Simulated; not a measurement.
# Te3As2 (Kalgoorlieite) (C2/m): relaxation of cell and atoms with PBE

Aim: the relaxation of cell and atoms of Te3As2 (Kalgoorlieite) with PBE.

Everything below comes from runs of the program. Logs are shortened: lines on timing, memory, paths and dates and some standing lists are left out, and cuts for length are marked.

## Step 1: The structure

The structure is monoclinic, space group C2/m (No. 12). The conventional cell has a = 14.357 Å, b = 4.020 Å, c = 9.899 Å, α = 90.00°, β = 95.11°, γ = 90.00°. Te (site symmetry m) has 3 As at 2.76 to 2.82 Å as nearest neighbours. Te (site symmetry m) is surrounded by 3 As at 2.65 to 2.95 Å. Around Te (site symmetry m) lie 3 As at 2.74 to 2.99 Å. As (site symmetry m) is surrounded by 3 Te at 2.65 to 2.74 Å. As (site symmetry m) has 6 Te at 2.76 to 2.99 Å as nearest neighbours.

## Step 2: Relaxation of cell and atoms, PBE

Contents of input.yaml:

```yaml
crystal:
  lattice:
    - [7.17865, -2.00995, 0.0]
    - [7.17865, 2.00995, 0.0]
    - [-0.8811692412, 0.0, 9.859702925]
  atoms:
    - { symbol: Te, position: [0.6256, 0.6256, 0.9645] }
    - { symbol: Te, position: [0.3744, 0.3744, 0.0355] }
    - { symbol: Te, position: [0.2223, 0.2223, 0.661] }
    - { symbol: Te, position: [0.7777, 0.7777, 0.339] }
    - { symbol: Te, position: [0.9711, 0.9711, 0.7132] }
    - { symbol: Te, position: [0.0289, 0.0289, 0.2868] }
    - { symbol: As, position: [0.3867, 0.3867, 0.5594] }
    - { symbol: As, position: [0.6133, 0.6133, 0.4406] }
    - { symbol: As, position: [0.7974, 0.7974, 0.8592] }
    - { symbol: As, position: [0.2026, 0.2026, 0.1408] }
hamiltonian:
  xc: pbe
  pseudopotentials: { kind: paw }
kpoints:
  mp_grid: { grid: [5, 5, 3] }
scf:
  occupations: { method: fermi_dirac, width: 0.05 }
output:
  forces: true
  stress: true
  eigenvalues: true
relax:
  f_tol: 0.01
  max_steps: 40
  cell: { stress_tol: 0.05 }
```

Potentials or basis: built-in PAW.

On the command line:

```
dft run input.yaml --threads 4 --pin off --max-ram 11264MiB --backend cpu --events-out ev --progress --plain --runs-dir out
```

Log:

```text
Warning: RAYON_NUM_THREADS=4 ignored (pool sized by the plan → 4); use --threads N
Engine: dft, aarch64-unknown-linux-gnu
Pseudopotentials: kind: paw
Pseudopotential: Te, paw, valence charge 16, recommended cutoff 420 eV (normal), Te.paw
Pseudopotential: As, paw, valence charge 15, recommended cutoff 420 eV (normal), As.paw
Functional definition: PBE
  parameter kappa = 0.804
  parameter beta = 0.06672455060314922
  exchange = pbe_x(kappa = kappa, mu = beta*pi^2/3)
  correlation = pbe_c(beta = beta)
Crystal: 10 atoms, lattice volume = 284.526 Å³
[... 160 lines left out ...]
  k-point 1: bands = ["-28.5903", "-28.5903", "-28.5872", "-28.5872", "-28.5353", "-28.5349", "-28.5091", "-28.5078", "-28.5021", "-28.5021", "-28.4807", "-28.4805", "-28.4764", "-28.4756", "-28.4626", "-28.4626", "-28.4454", "-28.4431", "-28.4393", "-28.4385", "-28.4372", "-28.4362", "-28.4290", "-28.4274", "-28.4269", "-28.4259", "-28.4006", "-28.3997", "-28.3982", "-28.3978", "-27.9276", "-27.9276", "-27.9249", "-27.9249", "-27.8913", "-27.8913", "-27.8903", "-27.8897", "-27.8868", "-27.8865", "-27.8845", "-27.8831", "-27.8829", "-27.8820", "-27.8753", "-27.8744", "-27.8741", "-27.8736", "-27.8735", "-27.8732", "-5.3057", "-4.9642", "-4.0879", "-3.2193", "-2.8444", "-2.6562", "-1.8322", "-1.0037", "-0.2592", "0.2386", "3.1186", "3.7626", "4.6058", "5.0321", "5.1790", "5.3290", "5.7821", "5.7872", "5.9526", "6.5815", "6.6491", "6.8578", "7.1225", "7.3260", "7.3742", "7.9036", "7.9233", "8.0938", "8.6819", "9.3211", "9.4337", "9.6874", "9.8210", "10.1430", "10.4617", "10.5202", "10.7363", "10.9618", "11.0750", "11.4023", "12.3609", "13.1690", "14.1839", "14.2709"]
  k-point 2: bands = ["-28.5897", "-28.5897", "-28.5861", "-28.5860", "-28.5351", "-28.5348", "-28.5090", "-28.5079", "-28.5023", "-28.5023", "-28.4808", "-28.4807", "-28.4765", "-28.4759", "-28.4627", "-28.4626", "-28.4444", "-28.4424", "-28.4395", "-28.4387", "-28.4366", "-28.4359", "-28.4287", "-28.4273", "-28.4267", "-28.4260", "-28.4005", "-28.3999", "-28.3972", "-28.3969", "-27.9277", "-27.9275", "-27.9259", "-27.9258", "-27.8913", "-27.8913", "-27.8902", "-27.8897", "-27.8874", "-27.8874", "-27.8840", "-27.8833", "-27.8830", "-27.8821", "-27.8754", "-27.8746", "-27.8744", "-27.8736", "-27.8732", "-27.8729", "-5.1151", "-4.2884", "-4.1482", "-3.0306", "-2.7138", "-2.5608", "-1.8356", "-0.9614", "-0.8806", "-0.0610", "3.2380", "3.8917", "4.0768", "4.1675", "4.6157", "4.7306", "4.8672", "5.2871", "5.3780", "6.2299", "6.6671", "6.7719", "6.9912", "7.1767", "7.4403", "7.5228", "7.7028", "8.0669", "9.2353", "9.6428", "9.7259", "9.8649", "10.1382", "10.4964", "10.5312", "10.7449", "10.9032", "11.3045", "11.5759", "11.8636", "13.2386", "13.5432", "13.8354", "14.1433"]
  k-point 23: bands = ["-28.5897", "-28.5897", "-28.5861", "-28.5860", "-28.5350", "-28.5348", "-28.5090", "-28.5079", "-28.5024", "-28.5023", "-28.4808", "-28.4807", "-28.4765", "-28.4759", "-28.4627", "-28.4626", "-28.4435", "-28.4432", "-28.4398", "-28.4385", "-28.4366", "-28.4358", "-28.4280", "-28.4278", "-28.4270", "-28.4260", "-28.4006", "-28.3999", "-28.3972", "-28.3969", "-27.9277", "-27.9276", "-27.9259", "-27.9258", "-27.8913", "-27.8913", "-27.8904", "-27.8895", "-27.8875", "-27.8874", "-27.8840", "-27.8832", "-27.8832", "-27.8820", "-27.8754", "-27.8746", "-27.8744", "-27.8736", "-27.8732", "-27.8729", "-4.9136", "-4.6186", "-3.9827", "-3.0146", "-2.8983", "-2.5622", "-2.0165", "-1.2266", "-0.2852", "0.1427", "3.5337", "3.7548", "4.0010", "4.3955", "4.6236", "4.9683", "5.1935", "5.3787", "5.5781", "5.8217", "5.8854", "6.3343", "6.4569", "6.8451", "7.2060", "7.3854", "7.6713", "7.7848", "9.3676", "9.6432", "9.7744", "10.1596", "10.2194", "10.5140", "10.7520", "11.0712", "11.1952", "11.6157", "11.9011", "12.3106", "13.0935", "13.2921", "13.4691", "14.0709"]
--- Relaxed structure (7 steps of the walk, 6 accepted, 1 SCFs on fresh bases) ---
  F+E_penalty+E_count = -61304.44749928 eV   max|allowed force component| = 5.607e-3 eV/Å   (the final SCF, on the basis selected at the relaxed cell)
  cell:  # Å, volume = 306.6861 Å³
    - [7.481069479332632, -2.0338678222963322, -0.04746416651567487]
    - [7.481069479332632, 2.0338678222963322, -0.04746416651567487]
    - [-0.9834816989120936, 0.0, 10.084316265357986]
  atoms:
    - { symbol: Te, position: [0.6299621591273202, 0.6299621591273202, 0.9681840040556461] }
    - { symbol: Te, position: [0.3700378408726799, 0.3700378408726799, 0.031815995944353914] }
    - { symbol: Te, position: [0.21750080488566512, 0.21750080488566512, 0.6634510700754124] }
    - { symbol: Te, position: [0.7824991951143349, 0.7824991951143349, 0.3365489299245877] }
    - { symbol: Te, position: [0.9581159157411285, 0.9581159157411285, 0.713208317089829] }
    - { symbol: Te, position: [0.041884084258871385, 0.041884084258871385, 0.28679168291017115] }
    - { symbol: As, position: [0.37457606718915065, 0.37457606718915065, 0.5609414095682665] }
    - { symbol: As, position: [0.6254239328108495, 0.6254239328108495, 0.4390585904317337] }
    - { symbol: As, position: [0.7945812335189877, 0.7945812335189877, 0.8592861168277104] }
    - { symbol: As, position: [0.2054187664810123, 0.2054187664810123, 0.14071388317228958] }
```

Wall time 1.7 min (4 threads of Arm Neoverse V1, shared host); peak memory 1.3 GiB.

Results:

```
Free energy                            : -61304.4475 eV
Relaxed volume                         : 30.67 Å³/atom
Relaxed cell                           : a = 7.753 Å, b = 7.753 Å, c = 10.132 Å, α = 95.73°, β = 95.73°, γ = 30.42°
Space group after relaxing (to 0.05 Å) : C2/m (No. 12)
Energy gained by relaxing              : 11.4 meV/atom
Ionic steps                            : 7
Pressure after relaxing                : 0.0 GPa
Largest force after relaxing           : 0.007 eV/Å
Band gap on the k mesh                 : 0.56 eV, indirect (least direct gap 0.59 eV)
```

Forces on the atoms (eV/Å):
```
Te  -0.002  0.000  0.002
Te   0.002  0.000 -0.002
Te   0.001  0.000  0.004
Te  -0.001  0.000 -0.004
Te   0.003  0.000  0.000
Te  -0.003  0.000  0.000
As  -0.001  0.000 -0.002
As   0.001  0.000  0.002
As  -0.004  0.000 -0.006
As   0.004  0.000  0.006
```

Step by step:
| step | energy change (eV) | largest force (eV/Å) | volume (Å³) |
| --- | --- | --- | --- |
| 1 | 0.0000 | 0.2331 | 284.53 |
| 2 | -0.0509 | 0.2303 | 315.48 |
| 3 | -0.1068 | 0.0701 | 306.46 |
| 4 | -0.1092 | 0.0288 | 305.47 |
| 5 | -0.1100 | 0.0123 | 306.05 |
| 6 | -0.1103 | 0.0069 | 306.69 |
| 7 | -0.1136 | 0.0068 | 306.69 |

Final structure:
```cif
data_structure
_symmetry_space_group_name_H-M 'P 1'
_symmetry_Int_Tables_number 1
_cell_length_a 7.7528
_cell_length_b 7.7528
_cell_length_c 10.1322
_cell_angle_alpha 95.725
_cell_angle_beta 95.725
_cell_angle_gamma 30.418
_cell_volume 306.69
loop_
_atom_site_label
_atom_site_type_symbol
_atom_site_fract_x
_atom_site_fract_y
_atom_site_fract_z
_atom_site_occupancy
Te1 Te 0.62996 0.62996 0.96818 1
Te2 Te 0.37004 0.37004 0.03182 1
Te3 Te 0.21750 0.21750 0.66345 1
Te4 Te 0.78250 0.78250 0.33655 1
Te5 Te 0.95812 0.95812 0.71321 1
Te6 Te 0.04188 0.04188 0.28679 1
As1 As 0.37458 0.37458 0.56094 1
As2 As 0.62542 0.62542 0.43906 1
As3 As 0.79458 0.79458 0.85929 1
As4 As 0.20542 0.20542 0.14071 1
```

Levels at points of the mesh, in eV from the valence-band top:
```csv
k point,band 76,band 77,band 78,band 79,band 80,band 81
"(0.00, 0.00, 0.00)",-0.47,-0.46,-0.35,1.08,1.29,1.75
```

Caveat: odd divisions of the mesh miss points on the zone boundary, where band edges often lie, so the gap on the mesh can be too wide; the plane-wave basis is chosen anew once the cell has moved, so the energies of steps on either side of that aren't comparable; spin-orbit coupling is left out, which moves the levels of the heavy elements.
